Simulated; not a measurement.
# Bi: the effect of functional

The system is Bi.

```
CELL_PARAMETERS angstrom
4.65841 0.00000 0.00000
0.00000 4.52639 0.00000
-0.34597 0.00000 6.51195
ATOMIC_POSITIONS crystal
Bi 0.25137 0.25000 0.74873
Bi 0.74863 0.75000 0.25127
Bi 0.24989 0.25000 0.24888
Bi 0.75011 0.75000 0.75112
```

This isn't the form of Bi at room conditions, which is rhombohedral.

Alike in all runs:

```yaml
Program: an electronic-structure code
Task: band structure
Potentials_or_basis: all-electron LAPW, scalar-relativistic
Cutoff: 171 eV (chosen from the basis error)
Basis_error_allowed: 0.002 eV/atom
k_mesh: 6 × 6 × 4
Occupations: fermi-dirac, width 0.05 eV
Spin: no spin polarisation
```

Problem. One run gave: pressure -2.6 GPa. Which functional did it use?
A. LDA
B. r2SCAN
C. PBEsol

Solution. A.

```tsv
functional	pressure (GPa)
PBEsol	-1.3
LDA	-2.6
r2SCAN	0.1
```

Runs at the PBE level aren't shown here.

Timing: 3 timed runs behind this (inputs of 4 atoms) needed 64 to 69 s of wall time each, on 2 threads of Arm Neoverse V2. The hosts were shared, and the program was a development build.
